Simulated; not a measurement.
# Ba2NCl (R-3m), stationary points along a deformation path

Theory: DFT LDA, scalar-relativistic, plane waves, PAW. Cutoff 420 eV, Γ-centred 9×9×9 k-points, Gaussian smearing of 0.05 eV. No spin polarisation. Energies are free energies at this smearing, counted from the undisturbed cell; pressure is positive in compression.

Zero of the scan (as given, not relaxed at this level; it stands at -4.0 GPa, and it needn't be the usual structure):

```
Ba N Cl
1.0
     2.06613    1.19288    7.64794
    -2.06613    1.19288    7.64794
     0.00000   -2.38576    7.64794
Ba N Cl
2 1 1
Direct
  0.23146 0.23146 0.23146
  0.76854 0.76854 0.76854
  0.50000 0.50000 0.50000
  0.00000 0.00000 0.00000
```

At fixed volume and fractional coordinates, lengths along (0.000, 0.000, 1.000) are scaled against those across it; ρ is that ratio over its starting value. V = 28.274 Å³/atom. Δσ is the stress along the axis less the mean stress across it (compression positive).

```
    ρ  ΔE (meV/atom)  Δσ (GPa) space group
0.850           60.8      5.96         R-3m
0.920           16.5      3.42         R-3m
0.960            3.6      1.69         R-3m
1.000            0.0     -0.24         R-3m
1.100           32.8     -5.91         R-3m
1.200          126.6    -12.67         R-3m
```

Q: How does the stress give the slope of the energy, and where is the energy stationary?

A: Along the path d ln(length) is 2/3 d ln ρ on the axis and −1/3 d ln ρ across it, so dE/d ln ρ = −(2/3) V Δσ: the energy falls with ρ where Δσ is positive. Δσ vanishes or changes sign between ρ = 0.960 and 1.000, a minimum (near 0.99 by linear interpolation). Pairs of stationary points between two samples would go unseen, and could change a minimum read from distant neighbours into a maximum.

Q: Integrate that slope from ρ = 1 to 1.200 by the trapezoid rule.

A: With V/N in Å³ and 1 eV/Å³ = 160.2 GPa the slopes at ρ = 1.000, 1.100, 1.200 are 28, 695, 1491 meV/atom per unit of ln ρ. The steps add 34.4 + 95.1 = 129.5 meV/atom, against 126.6 from the energies; the trapezoid rule misses the curvature of the slope within each step.

Forces appear on the atoms along this scan, and letting them relax would lower the energy and soften the response.

Cost: 6 of the runs behind this (LDA single point; inputs of 4 atoms) took 13 to 17 s of wall time each (median 14 s), on one thread (processor not recorded). Launch command: `dft run input.yaml --threads 1 --pin off --max-ram 1228MiB --backend cpu --events-out ev --progress --plain --runs-dir out`. The program was a development build.
